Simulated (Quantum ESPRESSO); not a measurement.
Set up this calculation in Quantum ESPRESSO 7.5, as the native input.

* Task: band structure
* Functional: LDA
* Potentials or basis: GBRV 1.5 LDA
* Cutoff: 612 eV
* Density cutoff: 4898 eV
* k mesh: 8 × 8 × 4
* Occupations: fermi-dirac, width 0.05 eV
* Spin: no spin polarisation
* Form of the LDA correlation: PZ81
* Mixing beta: 0.5
* Most SCF iterations: 120
* SCF threshold: 8e-10 Ry

The system is BaO.

```
Ba O
1.0
     3.81863    0.00000    0.00000
    -1.90932    3.30703    0.00000
     0.00000    0.00000    6.65420
Ba O
2 2
Direct
  0.66667 0.33333 0.75000
  0.33333 0.66667 0.25000
  0.00000 0.00000 0.00000
  0.00000 0.00000 0.50000
```

The cell comes from a database or a generator and needn't be the stable form of this composition.

One way to write it, as run:

pw.in

```
&CONTROL
  calculation = 'scf'
  prefix = 'pwscf'
  outdir = './tmp'
  pseudo_dir = './pseudo'
  tprnfor = .true.
  tstress = .true.
  disk_io = 'low'
/
&SYSTEM
  ibrav = 0
  celldm(1) = 8
  nat = 4
  ntyp = 2
  ecutwfc = 45
  ecutrho = 360
  nbnd = 24
  occupations = 'smearing'
  smearing = 'fd'
  degauss = 0.00367493
/
&ELECTRONS
  conv_thr = 8d-10
  electron_maxstep = 120
  mixing_beta = 0.5
/
ATOMIC_SPECIES
Ba   137.3270 ba_lda_v1.uspp.F.UPF
O     15.9990 o_lda_v1.2.uspp.F.UPF
CELL_PARAMETERS alat
  0.9020214265472   0.0000000000000   0.0000000000000
 -0.4510107132736   0.7811734701445   0.0000000000000
  0.0000000000000   0.0000000000000   1.5718267559758
ATOMIC_POSITIONS crystal
Ba     0.6666666667    0.3333333333    0.7500000000
Ba     0.3333333333    0.6666666667    0.2500000000
O      0.0000000000    0.0000000000    0.0000000000
O      0.0000000000    0.0000000000    0.5000000000
K_POINTS automatic
8 8 4 0 0 0
```

bands.in

```
&CONTROL
  calculation = 'bands'
  prefix = 'pwscf'
  outdir = './tmp'
  pseudo_dir = './pseudo'
  disk_io = 'low'
  verbosity = 'high'
/
&SYSTEM
  ibrav = 0
  celldm(1) = 8
  nat = 4
  ntyp = 2
  ecutwfc = 45
  ecutrho = 360
  nbnd = 24
  occupations = 'smearing'
  smearing = 'fd'
  degauss = 0.00367493
/
&ELECTRONS
  conv_thr = 1d-08
  electron_maxstep = 120
  mixing_beta = 0.5
  diago_full_acc = .true.
  startingwfc = 'random'
/
ATOMIC_SPECIES
Ba   137.3270 ba_lda_v1.uspp.F.UPF
O     15.9990 o_lda_v1.2.uspp.F.UPF
CELL_PARAMETERS alat
  0.9020214265472   0.0000000000000   0.0000000000000
 -0.4510107132736   0.7811734701445   0.0000000000000
  0.0000000000000   0.0000000000000   1.5718267559758
ATOMIC_POSITIONS crystal
Ba     0.6666666667    0.3333333333    0.7500000000
Ba     0.3333333333    0.6666666667    0.2500000000
O      0.0000000000    0.0000000000    0.0000000000
O      0.0000000000    0.0000000000    0.5000000000
K_POINTS crystal
60
 0.0000000000  0.0000000000  0.0000000000 1
 0.0625000000  0.0000000000  0.0000000000 1
 0.1250000000  0.0000000000  0.0000000000 1
 0.1875000000  0.0000000000  0.0000000000 1
 0.2500000000  0.0000000000  0.0000000000 1
 0.3125000000  0.0000000000  0.0000000000 1
 0.3750000000  0.0000000000  0.0000000000 1
 0.4375000000  0.0000000000  0.0000000000 1
 0.5000000000  0.0000000000  0.0000000000 1
 0.4583333333  0.0833333333  0.0000000000 1
 0.4166666667  0.1666666667  0.0000000000 1
 0.3750000000  0.2500000000  0.0000000000 1
 0.3333333333  0.3333333333  0.0000000000 1
 0.2962962963  0.2962962963  0.0000000000 1
 0.2592592593  0.2592592593  0.0000000000 1
 0.2222222222  0.2222222222  0.0000000000 1
 0.1851851852  0.1851851852  0.0000000000 1
 0.1481481481  0.1481481481  0.0000000000 1
 0.1111111111  0.1111111111  0.0000000000 1
 0.0740740741  0.0740740741  0.0000000000 1
 0.0370370370  0.0370370370  0.0000000000 1
 0.0000000000  0.0000000000  0.0000000000 1
 0.0000000000  0.0000000000  0.1250000000 1
 0.0000000000  0.0000000000  0.2500000000 1
 0.0000000000  0.0000000000  0.3750000000 1
 0.0000000000  0.0000000000  0.5000000000 1
 0.0625000000  0.0000000000  0.5000000000 1
 0.1250000000  0.0000000000  0.5000000000 1
 0.1875000000  0.0000000000  0.5000000000 1
 0.2500000000  0.0000000000  0.5000000000 1
 0.3125000000  0.0000000000  0.5000000000 1
 0.3750000000  0.0000000000  0.5000000000 1
 0.4375000000  0.0000000000  0.5000000000 1
 0.5000000000  0.0000000000  0.5000000000 1
 0.4666666667  0.0666666667  0.5000000000 1
 0.4333333333  0.1333333333  0.5000000000 1
 0.4000000000  0.2000000000  0.5000000000 1
 0.3666666667  0.2666666667  0.5000000000 1
 0.3333333333  0.3333333333  0.5000000000 1
 0.3030303030  0.3030303030  0.5000000000 1
 0.2727272727  0.2727272727  0.5000000000 1
 0.2424242424  0.2424242424  0.5000000000 1
 0.2121212121  0.2121212121  0.5000000000 1
 0.1818181818  0.1818181818  0.5000000000 1
 0.1515151515  0.1515151515  0.5000000000 1
 0.1212121212  0.1212121212  0.5000000000 1
 0.0909090909  0.0909090909  0.5000000000 1
 0.0606060606  0.0606060606  0.5000000000 1
 0.0303030303  0.0303030303  0.5000000000 1
 0.0000000000  0.0000000000  0.5000000000 1
 0.5000000000  0.0000000000  0.5000000000 1
 0.5000000000  0.0000000000  0.3750000000 1
 0.5000000000  0.0000000000  0.2500000000 1
 0.5000000000  0.0000000000  0.1250000000 1
 0.5000000000  0.0000000000  0.0000000000 1
 0.3333333333  0.3333333333  0.0000000000 1
 0.3333333333  0.3333333333  0.1250000000 1
 0.3333333333  0.3333333333  0.2500000000 1
 0.3333333333  0.3333333333  0.3750000000 1
 0.3333333333  0.3333333333  0.5000000000 1
```

Potentials or basis: GBRV 1.5 LDA.

Command:

```sh
$ OMP_NUM_THREADS=1 mpirun -n 2 pw.x -nk 2 -in pw.in > pw.out
$ OMP_NUM_THREADS=1 mpirun -n 2 pw.x -nk 2 -in bands.in > bands.out
```

It gave:

```json
{"Pressure": "-5.2 GPa", "Band gap on the k mesh": "2.37 eV, indirect (least direct gap 2.42 eV)", "Band gap along the path": "2.37 eV, indirect (least direct gap 2.42 eV)"}
```

Caveat: spin-orbit coupling is left out, which moves the levels of the heavy elements.

Run time: 38 s on 2 MPI ranks on Intel(R) Xeon(R) 6975P-C (Granite Rapids), on a shared host, peak memory 0.58 GiB a rank.
